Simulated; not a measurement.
input.yaml

```yaml
crystal:
  lattice:
    - [2.1584259906, 1.2461678267, 7.8108582452]
    - [-2.1584259906, 1.2461678267, 7.8108582452]
    - [0.0, -2.4923356534, 7.8108582452]
  atoms:
    - { symbol: Tl, position: [0.0, 0.0, 0.0] }
    - { symbol: Sb, position: [0.5, 0.5, 0.5] }
    - { symbol: Te, position: [0.2490688021, 0.2490688021, 0.2490688021] }
    - { symbol: Te, position: [0.7509311979, 0.7509311979, 0.7509311979] }
basis:
  ecutwfc: 420
kpoints:
  mp_grid: { grid: [12, 12, 12] }
hamiltonian:
  xc: pbesol
scf:
  occupations: { method: gaussian, width: 0.1 }
output:
  forces: true
  stress: true
  eigenvalues: true
```

It can be run as
```bash
dft run input.yaml --threads 1 --pin off --backend cpu --events-out ev --progress --plain --runs-dir out  # memory cap (--max-ram) not shown
```

Computed with DFT PBEsol, scalar-relativistic, plane waves, PAW.

Abridged output (final results; tables in files aren't shown):

```
SCF 1 converged in 7 iterations: F = -31507.394617 eV  dr2 = 2.88e-8
SCF converged after 7 iterations
Free energy (F): -31507.394617 eV
Harris-Foulkes:  -31507.394617 eV  (|F-HF|=3.43e-9)
Internal energy: -31507.391932 eV  (E = F + TS)
E sigma→0 (E₀):  -31507.393275 eV
Entropy (-TS):   -0.002685 eV (-0.671 meV/atom)
Fermi energy:    9.365724 eV
--- Per-component energies (eV) ---
  E_band       = -690.163824
  E_kinetic    = 901.493971
  E_local      = -4990.170272  (includes V_loc(G=0)·N_el)
  E_nonlocal   = 66.672043
  E_hartree    = 2651.909810
  E_xc         = -613.342607
  E_vxc        = -447.425108  (∫ρ·V_xc dr)
  E_paw        = -23684.479320  (= ΣΔE_a)
  E_vpaw       = -1524.563987  (= ΣTr[D̂ρ^β])
  E_aug_tail   = -0.000321  (compensation charges beyond the density's cutoff)
  E_ewald      = -5840.594989
  E_core_change = 1.119752  (= ΣΔE_core)
  E_smearing   = -0.002685  (= −TS)
--- Forces (eV/Å), atoms counted from 1 ---
  atom   1  Tl     0.00000000     0.00000000     0.00000000
  atom   2  Sb     0.00000000     0.00000000     0.00000000
  atom   3  Te     0.00000000     0.00000000    -0.87950503
  atom   4  Te     0.00000000     0.00000000     0.87950503
--- Stress (GPa, compression-positive) ---
        0.430855       0.000000       0.000000
        0.000000       0.430855       0.000000
        0.000000       0.000000      -1.966683
  P = ⅓ Tr σ = -0.3683 GPa (-3.683 kbar)
--- Band table (eV; the first three rows and the last of 189) ---
  k-point 0: bands = ["-27.4869", "-27.4866", "-27.4816", "-27.4816", "-27.4810", "-27.4810", "-27.4588", "-27.4588", "-27.4587", "-27.4587", "-20.2099", "-20.2046", "-20.2046", "-20.2026", "-20.2026", "-3.4681", "-2.1075", "-1.9477", "-1.9477", "-1.8913", "-1.8564", "-1.8564", "0.2252", "4.4016", "6.7004", "7.5703", "7.5703", "8.2983", "8.2983", "9.8575", "9.9855", "10.0101", "10.0101", "13.4760", "13.8173", "13.8173"]
  k-point 1: bands = ["-27.4869", "-27.4865", "-27.4816", "-27.4816", "-27.4811", "-27.4810", "-27.4588", "-27.4587", "-27.4587", "-27.4586", "-20.2097", "-20.2047", "-20.2046", "-20.2027", "-20.2023", "-3.4083", "-2.1983", "-1.9439", "-1.8892", "-1.8831", "-1.8554", "-1.7968", "0.2667", "4.2031", "6.7176", "7.4176", "7.4555", "7.9155", "8.1761", "9.1185", "10.1995", "10.3259", "11.0122", "13.1047", "13.5002", "13.7109"]
  k-point 2: bands = ["-27.4867", "-27.4864", "-27.4816", "-27.4816", "-27.4812", "-27.4811", "-27.4588", "-27.4587", "-27.4584", "-27.4583", "-20.2094", "-20.2051", "-20.2047", "-20.2028", "-20.2016", "-3.2352", "-2.2997", "-1.9351", "-1.8876", "-1.8688", "-1.8510", "-1.6107", "0.3708", "3.7748", "6.2795", "6.7345", "7.1790", "7.9208", "8.3366", "8.4418", "10.5877", "10.7327", "11.0471", "13.2300", "13.4543", "13.5539"]
  k-point 188: bands = ["-27.4868", "-27.4867", "-27.4814", "-27.4814", "-27.4812", "-27.4812", "-27.4588", "-27.4588", "-27.4587", "-27.4587", "-20.2099", "-20.2046", "-20.2046", "-20.2026", "-20.2026", "-3.2291", "-2.6346", "-1.9477", "-1.9477", "-1.8914", "-1.8564", "-1.8564", "1.1227", "3.1144", "7.6544", "7.6544", "8.0831", "8.0831", "8.2467", "8.4339", "10.3966", "10.3966", "11.1811", "12.3533", "13.0143", "13.0143"]
```

The run converged.

Spin–orbit coupling is left out, which can shift energies with elements as heavy as these.

Run time: the PBEsol single point behind this (4 atoms in its input) took 46 s on one thread (processor not recorded). The program was a development build.
